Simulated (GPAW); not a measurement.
## Si: single point with PBE

Si:

```
CELL_PARAMETERS angstrom
0.00000 2.72185 2.72185
2.72185 0.00000 2.72185
2.72185 2.72185 0.00000
ATOMIC_POSITIONS crystal
Si 0.50000 0.50000 0.50000
Si 0.75000 0.75000 0.75000
```

```yaml
Program: GPAW 26.7.0
Task: single point
Functional: PBE
Potentials_or_basis: GPAW PAW data sets (gpaw-data 1.2.1)
Cutoff: 450 eV
Basis: pw
k_mesh: 7 × 7 × 7
Occupations: fermi-dirac, width 0.05 eV
Spin: no spin polarisation
```

```yaml
Pressure: 1.6 GPa
Band_gap_on_the_k_mesh: 0.58 eV, indirect (least direct gap 2.55 eV)
```

Levels at points of the mesh, in eV from the valence-band top:
```
           k point  band 1  band 2  band 3  band 4  band 5  band 6  band 7
(0.00, 0.00, 0.00)  -11.92    0.00    0.00    0.00    2.55    2.55    2.55
```

Run time: 3.4 s on 1 thread of Arm Neoverse V2 (shared host), peak memory 0.13 GiB.

Caveat: the cutoff is short for stress and forces, so pressures can be off by a GPa or more; an odd mesh through Γ misses points on the zone boundary, where band edges often lie.
